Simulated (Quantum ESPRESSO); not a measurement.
# SiO2 (R32) in Quantum ESPRESSO: settings compared, part 2 of 2

Quantum ESPRESSO 7.5. Earlier steps stand in the parts before.

**8. Single point, LDA, 16.87 Å³/atom**

pw.in

```
&CONTROL
  calculation = 'scf'
  prefix = 'pwscf'
  outdir = './tmp'
  pseudo_dir = './pseudo'
  tprnfor = .true.
  tstress = .true.
  disk_io = 'nowf'
/
&SYSTEM
  ibrav = 0
  nat = 9
  ntyp = 2
  ecutwfc = 45
  ecutrho = 360
  nbnd = 33
  occupations = 'smearing'
  smearing = 'fd'
  degauss = 0.00367493
/
&ELECTRONS
  conv_thr = 1.8d-09
  electron_maxstep = 120
  mixing_beta = 0.5
/
ATOMIC_SPECIES
Si    28.0850 si_lda_v1.uspp.F.UPF
O     15.9990 o_lda_v1.2.uspp.F.UPF
CELL_PARAMETERS angstrom
   4.0535442859    2.3403148846    2.6678603664
  -4.0535442859    2.3403148846    2.6678603664
   0.0000000000   -4.6806297693    2.6678603664
ATOMIC_POSITIONS crystal
Si     0.2843290800    0.5000000000    0.7156709200
Si     0.5000000000    0.7156709200    0.2843290800
Si     0.7156709200    0.2843290800    0.5000000000
O      0.3335183350    0.6664816650    0.0000000000
O      0.6664816650    0.0000000000    0.3335183350
O      0.0000000000    0.3335183350    0.6664816650
O      0.6905117700    0.5000000000    0.3094882300
O      0.5000000000    0.3094882300    0.6905117700
O      0.3094882300    0.6905117700    0.5000000000
K_POINTS automatic
5 5 5 0 0 0
```

Command:

```
> OMP_NUM_THREADS=1 mpirun -n 2 pw.x -nk 2 -in pw.in > pw.out
```

It took 48 s on 2 MPI ranks of Arm Neoverse V1, shared host; peak memory 0.6 GiB.

It converged, with:

* Free energy: -3042.0233 eV
* Pressure: -9.0 GPa
* Largest force: 0.761 eV/Å
* Band gap on the k mesh: 5.26 eV, indirect (least direct gap 5.28 eV)

Caveat: an odd mesh through Γ misses points on the zone boundary, where band edges often lie.

**9. Equation of state, LDA**

Potentials or basis: GBRV 1.5 LDA.

No new run: the results of the series are fitted here.

What came out:

```
Equilibrium volume                        : 15.80 Å³/atom
Bulk modulus at fixed shape and positions : 155 GPa
Pressure derivative of the bulk modulus   : 4.1
```

Energy against volume, from the lowest point:
```csv
volume (Å³/atom),energy (meV/atom)
14.962,23.48
15.281,8.53
15.599,0.94
15.918,0.00
16.236,5.07
16.554,15.56
16.873,30.95
```

Caveat: the cell was scaled at fixed shape and fractional positions, which overstates the stiffness of a crystal with free parameters, most of all of layers and chains.

**10. Band structure, PBE**

pw.in: that of step 8 with these lines changed.

```diff
@@ -7,3 +7,3 @@
   tstress = .true.
-  disk_io = 'nowf'
+  disk_io = 'low'
 /
@@ -11,2 +11,3 @@
   ibrav = 0
+  celldm(1) = 8
   nat = 9
@@ -26,8 +27,8 @@
 ATOMIC_SPECIES
-Si    28.0850 si_lda_v1.uspp.F.UPF
-O     15.9990 o_lda_v1.2.uspp.F.UPF
-CELL_PARAMETERS angstrom
-   4.0535442859    2.3403148846    2.6678603664
-  -4.0535442859    2.3403148846    2.6678603664
-   0.0000000000   -4.6806297693    2.6678603664
+Si    28.0850 si_pbe_v1.uspp.F.UPF
+O     15.9990 o_pbe_v1.2.uspp.F.UPF
+CELL_PARAMETERS alat
+  0.9390928063389   0.5421854845382   0.6180686090334
+ -0.9390928063389   0.5421854845382   0.6180686090334
+  0.0000000000000  -1.0843709690763   0.6180686090334
 ATOMIC_POSITIONS crystal
```

bands.in

```
&CONTROL
  calculation = 'bands'
  prefix = 'pwscf'
  outdir = './tmp'
  pseudo_dir = './pseudo'
  disk_io = 'low'
  verbosity = 'high'
/
&SYSTEM
  ibrav = 0
  celldm(1) = 8
  nat = 9
  ntyp = 2
  ecutwfc = 45
  ecutrho = 360
  nbnd = 33
  occupations = 'smearing'
  smearing = 'fd'
  degauss = 0.00367493
/
&ELECTRONS
  conv_thr = 1d-08
  electron_maxstep = 120
  mixing_beta = 0.5
  diago_full_acc = .true.
  startingwfc = 'random'
/
ATOMIC_SPECIES
Si    28.0850 si_pbe_v1.uspp.F.UPF
O     15.9990 o_pbe_v1.2.uspp.F.UPF
CELL_PARAMETERS alat
  0.9390928063389   0.5421854845382   0.6180686090334
 -0.9390928063389   0.5421854845382   0.6180686090334
  0.0000000000000  -1.0843709690763   0.6180686090334
ATOMIC_POSITIONS crystal
Si     0.2843290800    0.5000000000    0.7156709200
Si     0.5000000000    0.7156709200    0.2843290800
Si     0.7156709200    0.2843290800    0.5000000000
O      0.3335183350    0.6664816650    0.0000000000
O      0.6664816650    0.0000000000    0.3335183350
O      0.0000000000    0.3335183350    0.6664816650
O      0.6905117700    0.5000000000    0.3094882300
O      0.5000000000    0.3094882300    0.6905117700
O      0.3094882300    0.6905117700    0.5000000000
K_POINTS crystal
60
 0.0000000000  0.0000000000  0.0000000000 1
 0.0552031661 -0.0697968339  0.0552031661 1
 0.1104063321 -0.1395936679  0.1104063321 1
 0.1656094982 -0.2093905018  0.1656094982 1
 0.2208126642 -0.2791873358  0.2208126642 1
 0.2760158303 -0.3489841697  0.2760158303 1
 0.3312189963 -0.4187810037  0.3312189963 1
 0.3864221624 -0.4885778376  0.3864221624 1
 0.4416253284 -0.5583746716  0.4416253284 1
 0.5000000000 -0.5000000000  0.5000000000 1
 0.4883250657 -0.4116749343  0.4883250657 1
 0.4766501314 -0.3233498686  0.4766501314 1
 0.4649751970 -0.2350248030  0.4649751970 1
 0.4533002627 -0.1466997373  0.4533002627 1
 0.4416253284 -0.0583746716  0.4416253284 1
 0.4299503941  0.0299503941  0.4299503941 1
 0.4182754598  0.1182754598  0.4182754598 1
 0.4066005255  0.2066005255  0.4066005255 1
 0.3949255911  0.2949255911  0.3949255911 1
 0.3832506568  0.3832506568  0.3832506568 1
 0.3406672505  0.3406672505  0.3406672505 1
 0.2980838442  0.2980838442  0.2980838442 1
 0.2555004379  0.2555004379  0.2555004379 1
 0.2129170316  0.2129170316  0.2129170316 1
 0.1703336253  0.1703336253  0.1703336253 1
 0.1277502189  0.1277502189  0.1277502189 1
 0.0851668126  0.0851668126  0.0851668126 1
 0.0425834063  0.0425834063  0.0425834063 1
 0.0000000000  0.0000000000  0.0000000000 1
 0.0625000000 -0.0625000000  0.0000000000 1
 0.1250000000 -0.1250000000  0.0000000000 1
 0.1875000000 -0.1875000000  0.0000000000 1
 0.2500000000 -0.2500000000  0.0000000000 1
 0.3125000000 -0.3125000000  0.0000000000 1
 0.3750000000 -0.3750000000  0.0000000000 1
 0.4375000000 -0.4375000000  0.0000000000 1
 0.5000000000 -0.5000000000  0.0000000000 1
 0.5116749343 -0.4883250657 -0.0883250657 1
 0.5233498686 -0.4766501314 -0.1766501314 1
 0.5350248030 -0.4649751970 -0.2649751970 1
 0.5466997373 -0.4533002627 -0.3533002627 1
 0.5583746716 -0.4416253284 -0.4416253284 1
 0.6167493432 -0.3832506568 -0.3832506568 1
 0.6000708656 -0.3285005630 -0.3285005630 1
 0.5833923880 -0.2737504692 -0.2737504692 1
 0.5667139104 -0.2190003753 -0.2190003753 1
 0.5500354328 -0.1642502815 -0.1642502815 1
 0.5333569552 -0.1095001877 -0.1095001877 1
 0.5166784776 -0.0547500938 -0.0547500938 1
 0.5000000000  0.0000000000  0.0000000000 1
 0.5000000000 -0.0500000000  0.0500000000 1
 0.5000000000 -0.1000000000  0.1000000000 1
 0.5000000000 -0.1500000000  0.1500000000 1
 0.5000000000 -0.2000000000  0.2000000000 1
 0.5000000000 -0.2500000000  0.2500000000 1
 0.5000000000 -0.3000000000  0.3000000000 1
 0.5000000000 -0.3500000000  0.3500000000 1
 0.5000000000 -0.4000000000  0.4000000000 1
 0.5000000000 -0.4500000000  0.4500000000 1
 0.5000000000 -0.5000000000  0.5000000000 1
```

Potentials or basis: GBRV 1.5 PBE.

Command:

```
> OMP_NUM_THREADS=1 mpirun -n 2 pw.x -nk 2 -in pw.in > pw.out
> OMP_NUM_THREADS=1 mpirun -n 2 pw.x -nk 2 -in bands.in > bands.out
```

Run time: 3.1 min. Hardware: 2 MPI ranks of Arm Neoverse V1, shared host; peak memory 0.58 GiB.

Results (log left out):

- Free energy: -3041.4636 eV
- Pressure: 4.2 GPa
- Largest force: 0.437 eV/Å
- Band gap on the k mesh: 5.72 eV, indirect (least direct gap 5.74 eV)
- Band gap along the path: 5.73 eV, indirect (least direct gap 5.74 eV)

Forces on the atoms (eV/Å):
```
Si   0.085  0.148  0.000
Si   0.085 -0.148  0.000
Si  -0.171  0.000  0.000
O   -0.329  0.000  0.000
O    0.165  0.285  0.000
O    0.165 -0.285  0.000
O    0.219  0.379  0.000
O    0.219 -0.379  0.000
O   -0.437  0.000  0.000
```

Stress tensor (GPa, compression positive):
```
4.11 0.00 0.00
0.00 4.11 0.00
0.00 0.00 4.41
```

Levels at the corners of the path, in eV from the valence-band top:
```tsv
point	band 20	band 21	band 22	band 23	band 24	band 25	band 26	band 27	band 28	band 29
Γ	-0.82	-0.82	-0.35	-0.35	-0.02	5.73	9.32	9.38	9.54	9.54
P	-0.98	-0.96	-0.91	-0.89	-0.60	8.70	9.13	9.25	9.87	10.06
Z	-1.00	-0.97	-0.97	-0.77	-0.77	8.74	9.22	9.52	9.52	10.20
Q	-0.97	-0.97	-0.92	-0.72	-0.39	8.62	8.86	9.14	9.83	9.97
Γ	-0.82	-0.82	-0.35	-0.35	-0.02	5.73	9.32	9.38	9.54	9.54
F	-1.02	-0.96	-0.80	-0.45	-0.16	8.03	8.60	8.93	9.22	9.79
P1	-0.98	-0.96	-0.91	-0.89	-0.60	8.70	9.13	9.25	9.87	10.06
Q1	-0.97	-0.97	-0.92	-0.72	-0.39	8.62	8.86	9.14	9.83	9.97
L	-1.05	-0.84	-0.79	-0.28	-0.05	7.38	7.81	8.93	9.69	10.48
Z	-1.00	-0.97	-0.97	-0.77	-0.77	8.74	9.22	9.52	9.52	10.20
```

Caveat: some levels on the path didn't converge.
